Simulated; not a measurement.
A plane-wave DFT run (scalar-relativistic PAW potentials unless the input names others): input and command.

```yaml
crystal:
  lattice:
    - [2.9602511054, 1.7091017725, 5.6336276755]
    - [-2.9602511054, 1.7091017725, 5.6336276755]
    - [0.0, -3.4182035451, 5.6336276754]
  atoms:
    - { symbol: Cr, position: [0.3335656991, 0.3335656991, 0.3335656991], spin: 2.9 }
    - { symbol: Cr, position: [0.6664343009, 0.6664343009, 0.6664343009], spin: 2.9 }
    - { symbol: Cl, position: [0.728238774, 0.0777021622, 0.4296709881] }
    - { symbol: Cl, position: [0.9222978378, 0.5703290119, 0.271761226] }
    - { symbol: Cl, position: [0.0777021622, 0.4296709881, 0.728238774] }
    - { symbol: Cl, position: [0.5703290119, 0.271761226, 0.9222978378] }
    - { symbol: Cl, position: [0.271761226, 0.9222978378, 0.5703290119] }
    - { symbol: Cl, position: [0.4296709881, 0.728238774, 0.0777021622] }
basis:
  ecutwfc: 420
  ecutrho_ratio: 1
kpoints:
  mp_grid: { grid: [6, 6, 6] }
hamiltonian:
  xc: pbe
  dispersion: d3bj
scf:
  occupations: { method: gaussian, width: 0.02 }
  max_iter: 75
output:
  forces: true
  eigenvalues: true
  stress: true
magnetization:
  spin_polarized: true
```

```bash
dft run input.yaml --threads 2 --pin off --max-ram 5120MiB --backend cpu --events-out ev --progress --plain --runs-dir out
```

Abridged log:
```
Pseudopotentials: kind: paw
Pseudopotential: Cr, paw, valence charge 14, recommended cutoff 420 eV (normal)
Pseudopotential: Cl, paw, valence charge 7, recommended cutoff 420 eV (normal)
Functional definition: PBE
Crystal: 8 atoms, lattice volume = 171.016 Å³
Basis set: ecut = 420 eV, 3319 PW (Γ), exchange–correlation on 72×72×72 points (8 copies of the dense FFT grid, shifted against one another)
Bands: 46, of which v1, the nominal top of the filled ones, is band 35 counted from 1 (34 counted from 0)
Symmetry: 6 space group operations
Space group: R-3 (ITA 148), of the structure as read, at distance tolerance 5.6e-5 Å
Magnetic group: BNS 148.17 (UNI 1247), of the structure as read, at distance tolerance 5.6e-5 Å
k-points: 40 of 216
Initial density: superposition of atomic densities (chi_scale 0.1, normalization cell, long waves kept (reshape's long-wave potential 0.13 eV rms))
Starting moments: Σ|m| = 5.8 μB on 2 of 8 sites
Initial wavefunctions: pseudopotential atomic-orbital guess
Functional: x = pbe(κ = 0.804, μ = 0.21951497), c = pbe(β = 0.06672455)
SCF iter   1: F=—  HF=-13247.682092 eV  |F-HF|=—  |Δ(HF+E_count)|=         —  Δρ=6.25e-2 (↑6.25e-2 ↓2.44e-2) dr2=2.11e1  dr2_m=1.15e0  M=6.000 μB ∫|m|=6.924 μB  β_m=0.30  ethr=3.10e-3  ⟨swp⟩=9.3  Hψ=16077  notcnv=0
Mixer restart at iter 1: flushing history
spin=Collinear: Resta preconditioning applied to the charge; magnetization (m = ρ↑ − ρ↓) channel mixes plain (no charge-response kernel on spin).
SCF iter   2: F=—  HF=-13244.778572 eV  |F-HF|=—  |Δ(HF+E_count)|=    2.90e0  Δρ=2.44e-2 (↑2.44e-2 ↓1.62e-2) dr2=3.80e0  dr2_m=3.68e-1  M=6.000 μB ∫|m|=6.812 μB  β_m=0.37  ethr=3.10e-3  ⟨swp⟩=3.0  Hψ=8236  notcnv=0  defer=320
SCF iter   3: F=—  HF=-13244.044792 eV  |F-HF|=—  |Δ(HF+E_count)|=   7.34e-1  Δρ=1.18e-2 (↑1.18e-2 ↓1.07e-2) dr2=7.20e-1  dr2_m=1.03e-1  M=6.000 μB ∫|m|=6.813 μB  β_m=0.57  ethr=3.10e-3  ⟨swp⟩=2.4  Hψ=5648  notcnv=0  defer=320
SCF iter   4: F=—  HF=-13244.215600 eV  |F-HF|=—  |Δ(HF+E_count)|=   1.71e-1  Δρ=4.26e-3 (↑4.26e-3 ↓4.17e-3) dr2=1.31e-1  dr2_m=2.19e-3  M=6.000 μB ∫|m|=6.826 μB  β_m=0.76  ethr=1.03e-3  ⟨swp⟩=2.1  Hψ=6767  notcnv=0  defer=320
SCF iter   5: F=—  HF=-13244.252912 eV  |F-HF|=—  |Δ(HF+E_count)|=   3.73e-2  Δρ=9.97e-4 (↑9.97e-4 ↓5.42e-4) dr2=2.44e-3  dr2_m=3.18e-4  M=6.000 μB ∫|m|=6.838 μB  β_m=0.88  ethr=1.88e-4  ⟨swp⟩=2.7  Hψ=6117  notcnv=0  defer=320
SCF iter   6: F=—  HF=-13244.254749 eV  |F-HF|=—  |Δ(HF+E_count)|=   1.84e-3  Δρ=4.41e-4 (↑4.41e-4 ↓3.84e-4) dr2=1.48e-3  dr2_m=5.33e-6  M=6.000 μB ∫|m|=6.836 μB  β_m=0.94  ethr=3.48e-6  ⟨swp⟩=2.0  Hψ=7532  notcnv=0  defer=320
SCF iter   7: F=—  HF=-13244.254811 eV  |F-HF|=—  |Δ(HF+E_count)|=   6.22e-5  Δρ=5.68e-5 (↑5.68e-5 ↓5.16e-5) dr2=3.84e-5  dr2_m=9.14e-7  M=6.000 μB ∫|m|=6.832 μB  β_m=0.97  ethr=2.12e-6  ⟨swp⟩=2.9  Hψ=6714  notcnv=0  defer=320
SCF iter   8: F=—  HF=-13244.254644 eV  |F-HF|=—  |Δ(HF+E_count)|=   1.68e-4  Δρ=2.86e-5 (↑2.86e-5 ↓2.11e-5) dr2=4.05e-6  dr2_m=1.56e-7  M=6.000 μB ∫|m|=6.831 μB  β_m=0.98  ethr=5.49e-8  ⟨swp⟩=2.0  Hψ=6480  notcnv=0  defer=320
SCF iter   9: F=—  HF=-13244.254645 eV  |F-HF|=—  |Δ(HF+E_count)|=   1.71e-6  Δρ=7.28e-6 (↑3.72e-6 ↓7.28e-6) dr2=1.78e-7  dr2_m=2.30e-8  M=6.000 μB ∫|m|=6.832 μB  β_m=0.99  ethr=5.79e-9  ⟨swp⟩=2.0  Hψ=6463  notcnv=0  defer=320
SCF iter  10: F=—  HF=-13244.254645 eV  |F-HF|=—  |Δ(HF+E_count)|=   1.15e-7  Δρ=4.38e-6 (↑4.38e-6 ↓3.65e-6) dr2=1.35e-7  dr2_m=6.94e-10  M=6.000 μB ∫|m|=6.832 μB  β_m=0.99  ethr=2.54e-10  ⟨swp⟩=2.8  Hψ=7015  notcnv=0  defer=320
SCF iter  11: F=-13244.254645 eV  HF=-13244.254645 eV  |F-HF|=7.71e-10  |Δ(HF+E_count)|=   9.90e-9  Δρ=3.78e-7 (↑3.78e-7 ↓2.81e-7) dr2=6.80e-10  dr2_m=5.51e-11  M=6.000 μB ∫|m|=6.832 μB  ethr=1.43e-10  ⟨swp⟩=11.6  Hψ=15725  notcnv=0
WARN: dispersion: an atom stands within reach of a switch of its C6 between two reference coordination numbers of its element: through that C6 alone, e_disp changes by 0.025 eV or more while the distances to its neighbours run over a stretch of 0.05 Å that contains this geometry (sites counted from 0 in the run's list of atoms or, in a supercell that it derives, in that cell's: here a list of 8) — site 0 (Cr): coordination number 6.069 (about 5.91 to 6.23 with every neighbour 0.05 Å farther or nearer), switch near 6.223 between the references 1.827 (weight 1.00) and 10.619 (weight 0.00), e_dis ...
SCF 1 converged in 11 iterations: F = -13244.254645 eV  dr2 = 6.80e-10
SCF converged after 11 iterations
Magnetization: 6.0000 μB (38.0000 up, 32.0000 down)
Absolute magnetization: 6.8270 μB (∫|ρ↑−ρ↓|, with the PAW one-centre terms)
Spin contamination: 0.0632 ħ² per cell (⟨S²⟩ above its minimum at these occupations)
Per-site moments (μB) at R_I (Å): [(2.63302733, 0.96386292), (2.63302733, 0.96386292), (-0.00125148, 0.96386292), (-0.00125148, 0.96386292), (-0.00125148, 0.96386292), (-0.00125148, 0.96386292), (-0.00125148, 0.96386292), (-0.00125148, 0.96386292)]
Free energy (F): -13244.254645 eV
Harris-Foulkes:  -13244.254645 eV  (|F-HF|=7.71e-10)
Internal energy: -13244.254645 eV  (E = F + TS)
E sigma→0 (E₀):  -13244.254645 eV
Fermi energy:    5.642367 eV
  E_disp       = -2.112765  (pairwise vdW)
--- Forces (eV/Å), atoms counted from 1 ---
  atom   1  Cr     0.00000000     0.00000000     0.00061604
  atom   2  Cr     0.00000000     0.00000000    -0.00061604
  atom   3  Cl     0.03900672     0.04940600     0.01069894
  atom   4  Cl    -0.02328349     0.05848381    -0.01069894
  atom   5  Cl     0.02328349    -0.05848381     0.01069894
  atom   6  Cl     0.06229021    -0.00907781    -0.01069894
  atom   7  Cl    -0.03900672    -0.04940600    -0.01069894
  atom   8  Cl    -0.06229021     0.00907781     0.01069894
--- Stress (GPa, compression-positive) ---
        2.664763       0.000000       0.000000
        0.000000       2.664763       0.000000
        0.000000       0.000000       2.589605
  P = ⅓ Tr σ = 2.6397 GPa (26.397 kbar)
```

Task: Find the fault.

Result: The fault is a density cutoff too low for products of the waves, which reach up to 4 times the waves' cutoff (basis.ecutrho_ratio: not typed → 1, the first being the value of the sound run). Setting it back cures it. The log, from which this was withheld above, says: «Warning: basis.ecutrho_ratio = 1 (ecutrho = 420 eV) is below the records' recommended 1680 eV» «settings of this run that can trade accuracy for cost: basis.ecutrho_ratio < 4. Do not mix this run's numbers with those of runs without the same settings; the input reference describes each key» The run converged all the same, with an energy at zero smearing 90.13 meV/atom below the reference's, pressure 2.64 GPa, largest force 0.064 eV/Å, gap on the mesh 1.82 eV, so convergence alone doesn't show that an input is right. A reference run on usual settings, whose relaxation ended at this geometry, converged, and the end of its own relaxation has pressure 0.65 GPa, largest force 0.010 eV/Å, gap on the mesh 1.71 eV (its cell was held, or driven to that pressure on purpose).

Time: 38 s on 2 threads of Arm Neoverse V2 (shared host), peak memory 0.74 GiB.